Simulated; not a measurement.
## InTe across functionals

```xyz
2
Lattice="0.0000 2.8850 2.8850 2.8850 0.0000 2.8850 2.8850 2.8850 0.0000" Properties=species:S:1:pos:R:3 pbc="T T T"
In    0.0000    0.0000    0.0000
Te    2.8850    2.8850    2.8850
```

Atom numbers follow the list: In1, Te2.

The geometry is COD entry 1537681, unchecked; take it as a test cell.

No spin–orbit coupling, which matters for the heavy atoms here.

One fixed cell is solved with several functionals by full-potential LAPW, scalar-relativistically. A positive pressure means that the functional wants a larger cell.

The runs use a Γ-centred 10×10×10 k mesh, Fermi–Dirac smearing of 0.03 eV, basis error target 0.5 meV/atom, no spin polarisation.

(1) Order the settings by the pressure that they give at this fixed cell, lowest first.
A. r²SCAN
B. PBE
C. PBEsol
D. LDA

Results:

(1) D (13.42 GPa), C (15.62 GPa), A (18.84 GPa), B (19.72 GPa).

Run times: 4 timed runs behind this (inputs of 2 atoms) took 18 to 24 s of wall time each, on one thread (processor not recorded). The program was a development build.
